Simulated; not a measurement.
Input file:

```yaml
crystal:
  lattice:
    - [4.2090815489, 0.0, 0.0]
    - [0.0, 4.2090815489, 0.0]
    - [0.0, 0.0, 25.6151703343]
  atoms:
    - { symbol: Ga, position: [0.5, 0.5, 0.2927952421] }
    - { symbol: As, position: [0.0, 0.5, 0.3468378881] }
    - { symbol: In, position: [0.0, 0.0, 0.4099082825] }
    - { symbol: As, position: [0.5, 0.0, 0.472978677] }
    - { symbol: Ga, position: [0.5, 0.5, 0.527021323] }
    - { symbol: As, position: [0.0, 0.5, 0.5810639689] }
    - { symbol: In, position: [0.0, 0.0, 0.6441343634] }
    - { symbol: As, position: [0.5, 0.0, 0.7072047579] }
basis:
  ecutwfc: 420
kpoints:
  mp_grid: { grid: [8, 8, 1] }
hamiltonian:
  xc: pbe
scf:
  occupations: { method: gaussian, width: 0.1 }
output:
  forces: true
  eigenvalues: true
  write_density: true
  write_potential: true
  elf: true
  volumetric_format: npy
relax:
  adjacent_minimum: "off"
  f_tol: 0.02
  max_steps: 60
efield:
  axis: 3
  dipole_correction: true
  ramp_width: 0.04
```

Launched with
```bash
dft run input.yaml --threads 1 --pin off --max-ram 2560MiB --backend cpu --events-out ev --progress --plain --runs-dir out
```

These are results of DFT PBE, scalar-relativistic, plane waves, PAW, not measurements.

Abridged output (final results; tables in files aren't shown):

```
WARN: The output density's exchange-correlation potential varies sharply where the density is thin. Do not read a vacuum level from v_tot or v_xc, or from such a field of the output density. On a cell that repeats whose density bears no net charge and no dipole along the vacuum's axis use v_es (v_loc + v_h of the components); under efield.dipole_correction with no amplitude use v_es + v_field, which holds any external_charges[].barrier, or the levels of the report's work_function block, which leave it out; under a non-zero efield.amplitude the vacuum is tilted and has no level; on a cell that repeats and bears such a dipole with no correction it is tilted too, and efield.dipole_correction wi ...
SCF converged after 8 iterations
Free energy (F): -38185.404769 eV
Harris-Foulkes:  -38185.404769 eV  (|F-HF|=7.28e-11)
Internal energy: -38185.369109 eV  (E = F + TS)
E sigma→0 (E₀):  -38185.386939 eV
Entropy (-TS):   -0.035660 eV (-4.458 meV/atom)
Fermi energy:    0.666697 eV
Dipole field:    D = -0.051181 V/Å  (p = -0.128357 e·Å, saw-weighted, corrected)
Work function:   Φ+ = 5.7709 eV   Φ− = 4.4599 eV
Levels:          The Fermi level and band energies are counted from a zero that moves with the ramp; work functions are not
--- Per-component energies (eV) ---
  E_band       = -2039.356447
  E_kinetic    = 1121.425617
  E_local      = -90018.283906  (includes V_loc(G=0)·N_el)
  E_nonlocal   = -1103.281036
  E_hartree    = 44538.493567
  E_xc         = -880.954577
  E_vxc        = -624.538780  (∫ρ·V_xc dr)
  E_paw        = -19622.572044  (= ΣΔE_a)
  E_vpaw       = -491.634698  (= ΣTr[D̂ρ^β])
  E_aug_tail   = -0.000118  (compensation charges beyond the density's cutoff)
  E_efield     = 0.003285  (sawtooth field / dipole correction)
  E_vefield    = -0.014281  (∫n·V_field dr)
  E_ewald      = 27779.800103
  E_smearing   = -0.035660  (= −TS)
--- Forces (eV/Å), atoms counted from 1 ---
  atom   1  Ga     0.00000000     0.00000000     0.00428876
  atom   2  As     0.00000000     0.00000000    -0.01277029
  atom   3  In     0.00000000     0.00000000     0.00852081
  atom   4  As     0.00000000     0.00000000    -0.01080697
  atom   5  Ga     0.00000000     0.00000000    -0.00203006
  atom   6  As     0.00000000     0.00000000     0.01688200
  atom   7  In     0.00000000     0.00000000    -0.00961007
  atom   8  As     0.00000000     0.00000000     0.00549331
--- Band table (eV; the first three rows and the last of 25) ---
  k-point 0: bands = ["-34.4257", "-34.4207", "-34.4135", "-34.4076", "-34.4047", "-34.3835", "-34.3830", "-34.3628", "-34.3260", "-34.3215", "-34.2092", "-34.2070", "-34.2061", "-34.1829", "-34.1811", "-34.1797", "-34.1724", "-34.1398", "-34.0523", "-34.0422", "-14.0291", "-13.9847", "-13.9614", "-13.9498", "-13.9335", "-13.9231", "-13.8994", "-13.8918", "-13.8746", "-13.8669", "-13.8042", "-13.6953", "-13.6868", "-13.6341", "-13.6069", "-13.1616", "-13.0708", "-13.0447", "-12.9989", "-12.9649", "-10.9909", "-10.3657", "-9.7014", "-8.9387", "-5.0898", "-3.9513", "-2.4398", "-1.3887", "-1.3700", "-0.8415", "-0.8094", "-0.4735", "0.0958", "0.2598", "0.7163", "0.8944", "1.5783", "2.1146", "2.4 ...
  k-point 1: bands = ["-34.4257", "-34.4207", "-34.4135", "-34.4075", "-34.4047", "-34.3834", "-34.3830", "-34.3628", "-34.3260", "-34.3215", "-34.2092", "-34.2070", "-34.2061", "-34.1829", "-34.1811", "-34.1797", "-34.1723", "-34.1398", "-34.0523", "-34.0422", "-14.0283", "-13.9833", "-13.9619", "-13.9502", "-13.9371", "-13.9228", "-13.8986", "-13.8917", "-13.8745", "-13.8679", "-13.7983", "-13.7040", "-13.6864", "-13.6323", "-13.6091", "-13.1583", "-13.0791", "-13.0443", "-12.9974", "-12.9671", "-10.8925", "-10.2868", "-9.6536", "-8.9297", "-5.0299", "-4.0424", "-2.6829", "-1.7434", "-1.4410", "-1.3042", "-0.7559", "-0.6427", "0.1181", "0.3695", "0.6550", "0.7044", "1.2734", "2.2448", "2.6 ...
  k-point 2: bands = ["-34.4257", "-34.4207", "-34.4136", "-34.4072", "-34.4047", "-34.3833", "-34.3830", "-34.3628", "-34.3258", "-34.3216", "-34.2092", "-34.2070", "-34.2059", "-34.1830", "-34.1811", "-34.1797", "-34.1721", "-34.1399", "-34.0523", "-34.0422", "-14.0264", "-13.9812", "-13.9630", "-13.9513", "-13.9440", "-13.9222", "-13.8965", "-13.8916", "-13.8742", "-13.8702", "-13.7877", "-13.7215", "-13.6854", "-13.6274", "-13.6144", "-13.1573", "-13.0908", "-13.0433", "-12.9939", "-12.9724", "-10.6148", "-10.0796", "-9.5529", "-8.9253", "-4.9069", "-4.3416", "-3.3072", "-2.5307", "-2.0229", "-1.0665", "-0.8607", "-0.6189", "0.1179", "0.1420", "0.5263", "0.6714", "0.7241", "2.0182", "2.6 ...
  k-point 24: bands = ["-34.4259", "-34.4201", "-34.4138", "-34.4067", "-34.4050", "-34.3831", "-34.3830", "-34.3630", "-34.3250", "-34.3218", "-34.2095", "-34.2063", "-34.2054", "-34.1831", "-34.1812", "-34.1799", "-34.1716", "-34.1399", "-34.0525", "-34.0418", "-13.9976", "-13.9949", "-13.9655", "-13.9633", "-13.9589", "-13.9508", "-13.9065", "-13.8850", "-13.8806", "-13.8543", "-13.7603", "-13.7576", "-13.6483", "-13.6420", "-13.6074", "-13.1588", "-13.1403", "-13.0144", "-13.0000", "-12.9584", "-9.2405", "-9.1857", "-9.0019", "-8.2958", "-5.7112", "-4.8754", "-4.8456", "-4.2346", "-2.0700", "-1.9353", "-1.9321", "-1.9274", "-1.5629", "-1.3327", "-0.0569", "0.0776", "0.3853", "1.1937", "2 ...
--- Relaxed structure (4 steps of the walk, 4 accepted, 0 SCFs on fresh bases) ---
  F+E_penalty+E_count = -38185.40476907 eV   max|allowed force component| = 1.689e-2 eV/Å
  atoms:
    - { symbol: Ga, position: [0.49999999, 0.49999999, 0.28813900] }
    - { symbol: As, position: [0.0, 0.49999999, 0.34618882] }
    - { symbol: In, position: [0.0, 0.0, 0.41018993] }
    - { symbol: As, position: [0.49999999, 0.0, 0.47287441] }
    - { symbol: Ga, position: [0.49999999, 0.49999999, 0.52783553] }
    - { symbol: As, position: [0.0, 0.49999999, 0.58082024] }
    - { symbol: In, position: [0.0, 0.0, 0.64637139] }
    - { symbol: As, position: [0.49999999, 0.0, 0.70952513] }
```

The relaxation met its thresholds.

Time: 3.6 min on 1 thread of Intel(R) Xeon(R) 6975P-C (Granite Rapids), with other jobs on the host, peak memory 1 GiB.